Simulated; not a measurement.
## Pd: equation of state with rPW86-PBE

Crystal: Pd.

```
Pd
1.0
     0.00000    1.94650    1.94650
     1.94650    0.00000    1.94650
     1.94650    1.94650    0.00000
Pd
1
Direct
  0.00000 0.00000 0.00000
```

* Program: an electronic-structure code
* Task: equation of state
* Functional: rPW86-PBE
* Potentials or basis: built-in PAW
* Cutoff: 420 eV
* Density cutoff: 1680 eV
* k mesh: 12 × 12 × 12
* Occupations: fermi-dirac, width 0.05 eV
* Spin: no spin polarisation

* Equilibrium volume: 16.26 Å³/atom (rough: see the caveat)
* Bulk modulus: 143 GPa (rough)

Energy against volume, from the lowest point:
| volume (Å³/atom) | energy (meV/atom) |
| --- | --- |
| 13.865 | 208.83 |
| 14.160 | 150.48 |
| 14.455 | 102.99 |
| 14.750 | 65.21 |
| 15.045 | 36.07 |
| 15.340 | 14.62 |
| 15.635 | 0.00 |

All runs of the series together: 8.6 s on 2 threads of Arm Neoverse N1 (shared host).

Caveat: the potentials were made for another functional, which shifts forces and pressure; the minimum lies near or beyond the end of the volumes run.
